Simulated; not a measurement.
**HfCo under changes of volume**

One of the cells (15.837 Å³/atom); the others are scaled copies at fixed shape and fractional positions:

```
Hf Co
1.0
     3.16400    0.00000    0.00000
     0.00000    3.16400    0.00000
     0.00000    0.00000    3.16400
Hf Co
1 1
Direct
  0.50000 0.50000 0.50000
  0.00000 0.00000 0.00000
```

| Item | Value |
| --- | --- |
| Program | unnamed code |
| Functional | PBE |
| Potentials or basis | built-in PAW |
| Cutoff | 420 eV (not typed: the program's choice for these potentials) |
| k mesh | 8 × 8 × 8 |
| Occupations | fermi-dirac, width 0.05 eV |
| Spin | collinear spin, ferromagnetic start |
| Starting moments | [0.0, 2.0] μB |

| volume (Å³/atom) | energy over the lowest point (meV/atom) | pressure (GPa) | moment (μB per cell) |
| --- | --- | --- | --- |
| 14.887 | ? | ? | ? |
| 15.204 | 17.26 | 7.9 | 0.91 |
| 15.520 | 5.16 | 4.3 | 0.92 |
| 15.837 | 0.00 | 0.9 | 0.93 |
| 16.154 | 1.06 | -2.1 | 0.93 |
| 16.471 | 7.75 | -4.8 | 0.93 |
| 16.787 | 19.55 | -7.2 | 0.93 |

What does the run at 14.887 Å³/atom give?

Energy over the lowest point 37.08 meV/atom; pressure 12.0 GPa; moment 0.90 μB per cell.

Worked out: A Birch-Murnaghan fit of order 3 (a polynomial in V^(-2/3)) to the other rows has its minimum at 15.94 Å³/atom with B0 = V·E''(V) = 154 GPa and B' = 4.1. It gives 37.04 meV/atom at 14.887 Å³/atom, against the run's 37.08, and -dE/dV = 12.1 GPa, against 12.0. A straight line through the other rows of the moment, of slope 0.0117 μB per Å³/atom, extrapolates to 0.91 μB, against the run's 0.90.

Energies are extrapolated to zero smearing.

Run times: 7 timed runs behind this (PBE single point; inputs of 2 atoms) took 2 to 3 s of wall time each (median 2.4 s), on 2 threads of Intel Xeon 6975P-C (Granite Rapids). Launch command: `dft run input.yaml --threads 2 --pin off --max-ram 5120MiB --backend cpu --events-out ev --progress --plain --runs-dir out`. The hosts were shared, so the times are rough. The program was a development build.
